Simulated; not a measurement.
# LuH2 (Fm-3m): notebook

One crystal, LuH2, is run at these levels: PBEsol; tasks: density of states, phonons, elastic constants.

Everything below comes from runs of the program. Logs are shortened: lines on timing, memory, paths and dates and some standing lists are left out, and cuts for length are marked.

## Step 1: The structure

The structure is cubic, space group Fm-3m (No. 225). The conventional cell has a = 5.033 Å, b = 5.033 Å, c = 5.033 Å, α = 90.00°, β = 90.00°, γ = 90.00°. Lu (site symmetry m-3m) has 8 H at 2.18 Å as nearest neighbours. H (site symmetry -43m) is surrounded by 4 Lu at 2.18 Å.

## Step 2: Density of states, PBEsol

input.yaml

```yaml
crystal:
  lattice:
    - [0.0, 2.5165, 2.5165]
    - [2.5165, 0.0, 2.5165]
    - [2.5165, 2.5165, 0.0]
  atoms:
    - { symbol: Lu, position: [0.0, 0.0, 0.0] }
    - { symbol: H, position: [0.75, 0.75, 0.75] }
    - { symbol: H, position: [0.25, 0.25, 0.25] }
kpoints:
  mp_grid: { grid: [9, 9, 9] }
scf:
  occupations: { method: fermi_dirac, width: 0.05 }
hamiltonian:
  xc: pbesol
  pseudopotentials: { kind: all_electron, datasets: crystal }
output:
  forces: true
  stress: true
  eigenvalues: true
  dos: { projected: false, de: 0.1, e_range: [-14, 10] }
  elf: true
  volumetric_format: npy
```

Potentials or basis: all-electron PAW datasets made for the crystal.

Launch:

```sh
dft run input.yaml --threads 2 --pin off --max-ram 8192MiB --backend cpu --events-out ev --progress --plain --runs-dir out
```

The log of the run:

```text
Warning: RAYON_NUM_THREADS=2 ignored (pool sized by the plan → 2); use --threads N
hamiltonian.pseudopotentials.datasets: crystal makes datasets for this crystal and solves the spheres of its atoms anew in each pass: cutoff 360.0 eV, the density's 1440.0 eV; for an error of 0.50 meV an atom under PBE, 1.5 meV for the cell; an energy difference from a run of another recipe may be off by several times the error for the cell, under r2SCAN by more, where some 0.1 meV an atom stays at smaller errors; H in spheres of 0.799 Å, 1 of its electrons in bands; Lu in spheres of 1.376 Å, 25 of its electrons in bands
band count auto-derived: 20 (N_el = 27.0; filled up to band 14; 18 by the electrons, moments and atoms)
Engine: dft, aarch64-unknown-linux-gnu
Pseudopotentials: kind: all_electron
Pseudopotential: Lu, paw, valence charge 25, recommended cutoff 360 eV (normal), crystal/all_electron/pbesol/scalar/gaussian/Lu, Koelling and Harmon's equation, gaussian nucleus
Pseudopotential: H, paw, valence charge 1, recommended cutoff 360 eV (normal), crystal/all_electron/pbesol/scalar/gaussian/H, Koelling and Harmon's equation, gaussian nucleus
Functional definition: PBEsol
  exchange = pbesol_x
  correlation = pbesol_c
Crystal: 3 atoms, lattice volume = 31.873 Å³
Basis set: ecut = 360 eV, 531 PW (Γ), exchange–correlation on 48×48×48 points (8 copies of the dense FFT grid, shifted against one another)
Bands: 20, of which v1, the nominal top of the filled ones, is band 14 counted from 1 (13 counted from 0)
Symmetry: 48 space group operations
Space group: Fm-3m (ITA 225), of the structure as read, at distance tolerance 3.2e-5 Å
k-points: 35 of 729
Non-local potential: Lu, projectors of the file, l = 0: 2, l = 1: 2, l = 2: 1, l = 3: 2
Non-local potential: H, projectors of the file, l = 0: 1, l = 1: 1
PAW form: soft (Blöchl's): semilocal exchange-correlation on the pseudo side does not see the compensation charge
PAW one-centre angular grid: Lu, 590 points (default); XC on its mesh's 1827 points in the sphere
PAW one-centre angular grid: H, 110 points (default); XC on its mesh's 2085 points in the sphere
Initial density: superposition of atomic densities (neutral atoms: chi_scale 0, normalization atom)
Initial wavefunctions: pseudopotential atomic-orbital guess
Functional: x = pbesol(κ = 0.804, μ = 0.12345679012345678), c = pbesol(β = 0.046)
iter 1 solved again at ethr=6.34e-3 eV; its pass at ethr=1.00e-1 eV (dr2=1.71e0 eV) is discarded
SCF iter   1: F=—  HF=-396156.204544 eV  |F-HF|=—  |Δ(HF+E_count)|=         —  Δρ=7.25e-2  dr2=1.67e0  ethr=6.34e-3  ⟨swp⟩=2.0  Hψ=3506  notcnv=0
preconditioner: auto → Kerker (q_TF=auto, 2.654 Å⁻¹)  [metal: Δε(μ)=0.126 eV  Ē_g=15.160 eV  σ=0.050 eV  W_gap=0.43  n_scr=14 (ndim 8)  ℏωp=32.9 eV  f_vac=0.000  D(μ)=0.75/eV (n_scr^D=0)]
SCF iter   2: F=—  HF=-396155.818004 eV  |F-HF|=—  |Δ(HF+E_count)|=   3.87e-1  Δρ=4.14e-2  dr2=5.92e-1  ethr=6.20e-3  ⟨swp⟩=2.1  Hψ=1404  notcnv=0
iter 3 solved again at ethr=2.09e-4 eV; its pass at ethr=2.19e-3 eV (dr2=5.64e-2 eV) is discarded
SCF iter   3: F=—  HF=-396155.644552 eV  |F-HF|=—  |Δ(HF+E_count)|=   1.73e-1  Δρ=1.13e-2  dr2=5.62e-2  ethr=2.09e-4  ⟨swp⟩=2.0  Hψ=3104  notcnv=0
SCF iter   4: F=—  HF=-396155.580315 eV  |F-HF|=—  |Δ(HF+E_count)|=   6.42e-2  Δρ=7.13e-3  dr2=1.34e-2  ethr=2.08e-4  ⟨swp⟩=3.0  Hψ=1824  notcnv=0
SCF iter   5: F=—  HF=-396155.586039 eV  |F-HF|=—  |Δ(HF+E_count)|=   5.72e-3  Δρ=1.52e-3  dr2=6.52e-4  ethr=4.95e-5  ⟨swp⟩=2.8  Hψ=1426  notcnv=0
SCF iter   6: F=—  HF=-396155.586654 eV  |F-HF|=—  |Δ(HF+E_count)|=   6.16e-4  Δρ=5.19e-4  dr2=1.08e-4  ethr=2.42e-6  ⟨swp⟩=3.0  Hψ=1783  notcnv=0
SCF iter   7: F=—  HF=-396155.586604 eV  |F-HF|=—  |Δ(HF+E_count)|=   5.07e-5  Δρ=2.32e-4  dr2=1.85e-5  ethr=3.99e-7  ⟨swp⟩=3.0  Hψ=1920  notcnv=0
SCF iter   8: F=—  HF=-396155.586508 eV  |F-HF|=—  |Δ(HF+E_count)|=   9.55e-5  Δρ=7.63e-5  dr2=2.67e-6  ethr=6.84e-8  ⟨swp⟩=2.0  Hψ=1172  notcnv=0
SCF iter   9: F=—  HF=-396155.586508 eV  |F-HF|=—  |Δ(HF+E_count)|=   3.43e-7  Δρ=2.56e-5  dr2=3.46e-7  ethr=9.87e-9  ⟨swp⟩=2.3  Hψ=1182  notcnv=0
SCF iter  10: F=-396155.586508 eV  HF=-396155.586508 eV  |F-HF|=8.73e-9  |Δ(HF+E_count)|=   1.50e-7  Δρ=3.98e-6  dr2=9.47e-9  ethr=1.28e-9  ⟨swp⟩=3.0  Hψ=1338  notcnv=0
SCF 1 converged in 10 iterations: F = -396155.586510 eV  dr2 = 9.47e-9
  Residual-converged pass: ⟨swp⟩=3.0  Hψ=1182  notcnv=0  max |occ|·‖R‖ = 6.3e-6 eV (tolerance 6.5e-6 eV)  dr2=9.40e-9  dr2_onsite=7.13e-9  max |Δocc| = 1.1e-10
SCF converged after 10 iterations
Free energy (F): -396155.586510 eV
Harris-Foulkes:  -396155.586510 eV  (|F-HF|=8.73e-9)
Internal energy: -396155.579734 eV  (E = F + TS)
E sigma→0 (E₀):  -396155.583122 eV
Entropy (-TS):   -0.006776 eV (-2.259 meV/atom)
Past the cutoff: the bands carry plane waves up to 1.75 times it, of which those up to 1.5 times it add -0.000185 eV an atom, each by itself; the spheres take 0.000068 eV an atom off the energy for waves past 1.75 times it
By the cutoff:   a pressure is off by up to 0.005 GPa (1.2 times the spheres' own share and the shells' term, over an atom's volume, and 0.004 GPa: a bound that held against runs at twice the plane waves)
Past the cutoffs: a stress includes 0.0015 GPa for waves and charges beyond them, in addition to the slope of what the spheres take
In the spheres:  the bands' charges fall short by 9.4e-7 e at most (sound up to 1e-3)
Fermi energy:    14.286545 eV
--- Per-component energies (eV) ---
  E_band       = 22.949683
  E_kinetic    = 252.436303
  E_local      = -4404.959647  (includes V_loc(G=0)·N_el)
  E_nonlocal   = -1646.988547
  E_hartree    = 2179.090625
  E_xc         = -100.233960
  E_vxc        = -130.835637  (∫ρ·V_xc dr)
  E_paw        = -403098.161151  (= ΣΔE_a)
  E_vpaw       = -13298.287551  (= ΣTr[D̂ρ^β])
  E_ewald      = -4230.173500
  E_smearing   = -0.006776  (= −TS)
  E_closure    = 14893.410143  (closes the sum)
  Σ components = -396155.586510   (vs F -396155.586510, Δ=0.00e0)
  The terms above E_closure are by the made datasets' own strengths, without shells solved beside the bands.
--- Forces (eV/Å), atoms counted from 1 ---
  atom   1  Lu    -0.00000000     0.00000000    -0.00000000
  atom   2  H     -0.00000000     0.00000000    -0.00000000
  atom   3  H     -0.00000000    -0.00000000    -0.00000000
  max |Σ_I F_I| component: 2.31e-18 eV/Å
--- Stress (GPa, compression-positive) ---
       -4.039957       0.000000       0.000000
        0.000000      -4.039957       0.000000
       -0.000000       0.000000      -4.039957
  P = ⅓ Tr σ = -4.0400 GPa (-40.400 kbar)
--- Band table (eV; the first three rows and the last of 35) ---
  k-point 0: bands = ["-41.7938", "-12.3244", "-12.3244", "-12.3244", "5.0190", "9.0954", "9.3984", "9.3984", "9.3984", "9.4676", "9.4676", "9.4676", "13.8849", "15.6872", "15.6872", "15.6872", "18.5183", "18.5183"]
  k-point 1: bands = ["-41.7912", "-12.3786", "-12.3310", "-12.3310", "5.3037", "9.0941", "9.3966", "9.4032", "9.4032", "9.4583", "9.4583", "9.4679", "12.7797", "15.8412", "15.8412", "17.1150", "18.3402", "18.3402"]
  k-point 2: bands = ["-41.7848", "-12.5126", "-12.3478", "-12.3478", "6.0671", "9.0921", "9.3952", "9.4135", "9.4135", "9.4391", "9.4391", "9.4686", "11.5098", "16.0744", "16.0744", "18.2538", "18.2538", "19.0124"]
  k-point 34: bands = ["-41.7654", "-12.6450", "-12.5856", "-12.4659", "9.0878", "9.1260", "9.3896", "9.4045", "9.4084", "9.4343", "9.4366", "9.7916", "9.8218", "13.2791", "16.2490", "19.7035", "20.1208", "21.3894"]
```

Wall time 4.3 s (2 threads of Arm Neoverse V1, shared host); peak memory 0.45 GiB.

Results:

- Free energy: -396155.5865 eV
- Pressure: -4.0 GPa
- Band gap on the k mesh: none (metal or under the smearing width)

States per cell in windows of 0.5 eV (zero at the Fermi level; states under -8 eV left out):
```csv
from (eV),total
-8.0,0.12
-7.5,0.18
-7.0,0.29
-6.5,0.39
-6.0,0.46
-5.5,2.40
-5.0,12.03
-4.5,1.29
-4.0,0.41
-3.5,0.13
-3.0,0.07
-2.5,0.05
-2.0,0.12
-1.5,0.25
-1.0,0.34
-0.5,0.32
0.0,0.29
0.5,0.28
1.0,0.27
1.5,0.58
2.0,0.81
2.5,0.57
3.0,0.49
3.5,0.42
4.0,0.88
4.5,0.64
5.0,0.77
5.5,1.34
6.0,0.42
6.5,1.02
7.0,0.47
7.5,0.43
```

Caveat: the program warned that the printed levels may be off, so bands, gaps and densities of states are rough; the density of states is complete only up to the lowest level of the last band computed.

## Step 3: Phonons, PBEsol

input.yaml, as its differences from that of step 2:

```diff
@@ -15,9 +15,6 @@
   xc: pbesol
-  pseudopotentials: { kind: all_electron, datasets: crystal }
-output:
-  forces: true
-  stress: true
-  eigenvalues: true
-  dos: { projected: false, de: 0.1, e_range: [-14, 10] }
-  elf: true
-  volumetric_format: npy
+  pseudopotentials: { kind: all_electron, lapw: { basis_error: 0.002 } }
+output: {}
+phonons:
+  method: fd
+  supercell: [1, 1, 1]
```

Potentials or basis: all-electron LAPW, scalar-relativistic.

Launch:

```sh
dft run input.yaml --threads 2 --pin off --max-ram 8192MiB --backend cpu --events-out ev --progress --plain --runs-dir out
```

The log of the run:

```text
Warning: RAYON_NUM_THREADS=2 ignored (pool sized by the plan → 2); use --threads N
LAPW: plane waves up to 8.104 Å⁻¹, error target 2.0e-3 eV per atom; small_component_spin mean_spin; H in spheres of 0.669 Å, 1 of its electrons in bands, Dirac shells []; Lu in spheres of 1.445 Å, 41 of its electrons in bands, Dirac shells [] (how accurate: hamiltonian.pseudopotentials.lapw.basis_error, Limitations)
[... 2 set-up lines as earlier in the session ...]
Pseudopotential: Lu, LAPW, valence charge 41, lapw/all_electron/scalar/gaussian/Lu, Koelling and Harmon's equation, gaussian nucleus
Pseudopotential: H, LAPW, valence charge 1, lapw/all_electron/scalar/gaussian/H, Koelling and Harmon's equation, gaussian nucleus
[... 3 set-up lines as earlier in the session ...]
Crystal: 3 atoms, lattice volume = 31.873 Å³
Basis set: ecut = 250.24162128319895 eV, 283 PW (Γ), exchange–correlation at level 2
Bands: 26, of which v1, the nominal top of the filled ones, is band 22 counted from 1 (21 counted from 0)
[... 1 set-up line as earlier in the session ...]
[... 66 lines left out ...]
--- Forces (eV/Å), atoms counted from 1 ---
  atom   1  Lu    -0.00000000     0.00000000     0.00000000
  atom   2  H      0.00000000    -0.00000000     0.00000000
  atom   3  H      0.00000000     0.00000000     0.00000000
  max |Σ_I F_I| component: 8.67e-19 eV/Å
--- Band table (eV; the first three rows and the last of 35) ---
  k-point 0: bands = ["-338.1940", "-338.1940", "-338.1940", "-172.3922", "-172.3922", "-172.3922", "-172.3889", "-172.3889", "-41.7935", "-12.3241", "-12.3241", "-12.3241", "5.0191", "9.0958", "9.3990", "9.3990", "9.3990", "9.4681", "9.4681", "9.4681", "13.8851", "15.6874", "15.6874", "15.6874", "18.5186", "18.5186"]
  k-point 1: bands = ["-338.1940", "-338.1940", "-338.1940", "-172.3922", "-172.3922", "-172.3922", "-172.3889", "-172.3889", "-41.7909", "-12.3783", "-12.3308", "-12.3308", "5.3037", "9.0945", "9.3972", "9.4038", "9.4038", "9.4588", "9.4588", "9.4684", "12.7798", "15.8414", "15.8414", "17.1152", "18.3404", "18.3404"]
  k-point 2: bands = ["-338.1940", "-338.1940", "-338.1940", "-172.3922", "-172.3922", "-172.3922", "-172.3889", "-172.3889", "-41.7845", "-12.5124", "-12.3475", "-12.3475", "6.0672", "9.0926", "9.3958", "9.4140", "9.4140", "9.4396", "9.4396", "9.4691", "11.5100", "16.0746", "16.0746", "18.2540", "18.2540", "19.0126"]
  k-point 34: bands = ["-338.1940", "-338.1940", "-338.1940", "-172.3922", "-172.3922", "-172.3922", "-172.3889", "-172.3889", "-41.7651", "-12.6448", "-12.5853", "-12.4657", "9.0882", "9.1265", "9.3901", "9.4050", "9.4089", "9.4348", "9.4371", "9.7920", "9.8222", "13.2792", "16.2492", "19.7037", "20.1210", "21.3897"]
--- Phonons: 2 displaced members + reference (amplitude 0.01 Å, Σ member SCF iterations 14) ---
  symmetry images taken by strict's conditions (phonons.symmetry_images: auto; settled by no image being taken that strict refuses)
  ASR residual: 3.752e-4 → 0.000e0 eV/Å²; symmetrization residual: 6.812e-5 eV/Å²
  largest component of a force at the reference: 8.7e-19 eV/Å
  ASR residual per site (eV/Å²): 1.31e-4 3.75e-4 3.75e-4
  Γ frequencies (cm⁻¹): 0.00 0.00 0.00 933.86 933.86 933.86 1142.87 1142.87 1142.87
  density of states and harmonic sums: on the 21×21×21 q-mesh, interpolated from the force constants of a 1×1×1 supercell (no non-analytic term)
  largest difference from the sums on the solved wave vectors: F 5.39e-1 eV, S 7.98e-4 and C_V 2.58e-4 eV/K
  zero-point energy: 0.403280 eV/cell   skipped modes (ω ≤ 0): 3   left out of the sums: 3.60e-5 of the cell's modes: C_V's classical limit lies that fraction below 3 k_B per atom; for a crystal, a wire or a layer, F and S can be off by more, and a phonons.interpolated_qmesh denser along its periods is the remedy for the sampling
```

phdos.tsv:

```text
# omega_inv_cm	omega_thz	g_bin_mean(omega)[modes/inv_cm]
# format = dft-phdos/2
# interpolated_qmesh = 21 21 21
# force_constants_supercell = 1 1 1
# lo_to_splitting: not included (the non-analytic LO-TO correction is not applied to the interpolated dynamical matrix; polar crystals: no LO-TO splitting at GAMMA, and LO and other optical branches, acoustic branches and sound speeds, and with them the density of states and the thermodynamics, can be off between the wave vectors that the force constants were sampled on, most near GAMMA; a larger extent of the force constants narrows that region and is not shown to mend the acoustic slopes)
# g_bin_mean(omega): the modes in a bin one row spacing wide, centred on omega, divided by that spacing. A flat band (one whose frequency is the same at every q-point) is counted whole in the row whose bin holds it (on the edge of two bins, in the lower row). The modes of the run's own cell are the sum of g_bin_mean times the row spacing in inv_cm (a plain sum, not the trapezoid rule); for a one-atom cell on a GAMMA-only q-mesh every row is zero, so that sum is 0, not 3
0.000000	0.000000	2.770824e-7
2.285742	0.068525	7.204144e-6
4.571483	0.137050	2.715408e-5
6.857225	0.205574	6.040397e-5
9.142966	0.274099	1.069538e-4
11.428708	0.342624	1.668036e-4
[... 493 lines left out ...]
1140.585032	34.193879	3.239180e-3
1142.870774	34.262404	4.934806e-4
```

phthermo.tsv:

```text
# format = dft-phthermo/1
# interpolated_qmesh = 21 21 21
# force_constants_supercell = 1 1 1
# non_analytic_term = not included (the non-analytic LO-TO correction is not applied to the interpolated dynamical matrix; polar crystals: no LO-TO splitting at GAMMA, and LO and other optical branches, acoustic branches and sound speeds, and with them the density of states and the thermodynamics, can be off between the wave vectors that the force constants were sampled on, most near GAMMA; a larger extent of the force constants narrows that region and is not shown to mend the acoustic slopes)
# zero_point_energy_ev = 4.0327953224e-1
# n_skipped_modes = 3
# share_of_modes_left_out = 3.5993233272e-5
# rigid_motions_known_by = geometry
# t_k	f_vib_ev	s_ev_per_k	c_v_ev_per_k
0.0000	4.0327953224e-1	0.0000000000e0	0.0000000000e0
10.0000	4.0327841826e-1	5.1265742450e-7	1.8096391594e-6
20.0000	4.0325106489e-1	6.7798240692e-6	2.5045101325e-5
30.0000	4.0309736852e-1	2.6070999535e-5	7.5175210168e-5
40.0000	4.0269935673e-1	5.4449837420e-5	1.2251070037e-4
50.0000	4.0199894569e-1	8.5769493122e-5	1.5747568774e-4
[... 93 lines left out ...]
990.0000	-2.7520021782e-1	1.1490261606e-3	6.8684326823e-4
1000.0000	-2.8672507888e-1	1.1559371203e-3	6.8842200152e-4
```

Run time: 34 s. Hardware: 2 threads of Arm Neoverse V1, shared host; peak memory 0.4 GiB.

Results:

| Item | Value |
| --- | --- |
| Free energy | -396155.5844 eV |
| Band gap on the k mesh | none (metal or under the smearing width) |
| Highest phonon frequency at Γ | 1143 cm⁻¹ |

Levels at points of the mesh, in eV from the Fermi level:
```tsv
k point	band 18	band 19	band 20	band 21	band 22	band 23	band 24	band 25
(0.00, 0.00, 0.00)	-4.82	-4.82	-4.82	-0.40	1.40	1.40	1.40	4.23
```

Phonon frequencies in cm⁻¹ (negative: imaginary):
```tsv
q point	frequencies
(0.000, 0.000, 0.000)	0 0 0 934 934 934 1143 1143 1143
```

Caveat: a metal's response needs a denser mesh.

[end of part 1 of 2]
